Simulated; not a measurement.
**B13C2: do the settings matter for the field gradients?**

Cell: a computed structure from the Materials Project (it need not be an observed phase), atoms as given.

```cif
data_structure
_symmetry_space_group_name_H-M 'P 1'
_symmetry_Int_Tables_number 1
_cell_length_a 5.1836
_cell_length_b 5.1836
_cell_length_c 5.1836
_cell_angle_alpha 66.030
_cell_angle_beta 66.030
_cell_angle_gamma 66.030
_cell_volume 111.34
loop_
_atom_site_label
_atom_site_type_symbol
_atom_site_fract_x
_atom_site_fract_y
_atom_site_fract_z
_atom_site_occupancy
B1 B 0.50000 0.50000 0.50000 1
B2 B 0.80339 0.31859 0.80339 1
B3 B 0.80339 0.80339 0.31859 1
B4 B 0.31859 0.80339 0.80339 1
B5 B 0.68141 0.19661 0.19661 1
B6 B 0.19661 0.68141 0.19661 1
B7 B 0.19661 0.19661 0.68141 1
B8 B 0.00787 0.32392 0.00787 1
B9 B 0.00787 0.00787 0.32392 1
B10 B 0.32392 0.00787 0.00787 1
B11 B 0.67608 0.99213 0.99213 1
B12 B 0.99213 0.67608 0.99213 1
B13 B 0.99213 0.99213 0.67608 1
C14 C 0.61881 0.61881 0.61881 1
C15 C 0.38119 0.38119 0.38119 1
```

Atom numbers follow the list; atoms alike are taken as one site, whose name carries the number of the first.

Reference run. Level of theory: DFT, PBE, plane waves and PAW (field gradients read without the response of the frozen cores, which leaves them typically 4 to 6 % off), scalar-relativistic, 420 eV cutoff, Γ-centred 7×7×7 k-points, Fermi–Dirac smearing 0.05 eV.

(1) The input is changed as follows: `total_charge`: not typed → 1. What happens to V_zz (10²¹ V/m²) and η?

Answers

(1) 

```
site  atom  V_zz reference  η reference  V_zz changed  η changed
  B1     1           -5.63         0.00         -5.29       0.00
  B2     2           -0.59         0.87         -0.76       0.90
  B8     8           -0.64         0.04         -0.53       0.19
   C    14           -1.21         0.00         -0.85       0.00
```

The largest change of V_zz is on C, from -1.21 to -0.85. In per cent, |V_zz| changes by -6 on B (all sites that start above 2). The changed cell holds a charge of +1 on a uniform background, so it isn't the neutral crystal. At these positions the changed run has forces up to 0.9 eV/Å, so its atoms aren't at their own equilibrium. SCF iterations: 7 and 8.

On the reference run: The largest force is 0.3 eV/Å, so the atoms aren't at the calculated equilibrium and relaxing them would move these values. The run finds no gap above 0.1 eV (a metal, or nearly one), so the gradients can move by 10 % or more with the k-mesh.

Timing: of two timed runs behind this (inputs of 15 atoms), the shorter took 7.2 s of wall time and the longer 7.5 s, on one thread of AMD EPYC 9R14 (Zen 4). Launch command: `dft run input.yaml --threads 1 --pin off --max-ram 3072MiB --backend cpu --events-out ev --progress --plain --runs-dir out`. The hosts were shared, and the program was a development build.
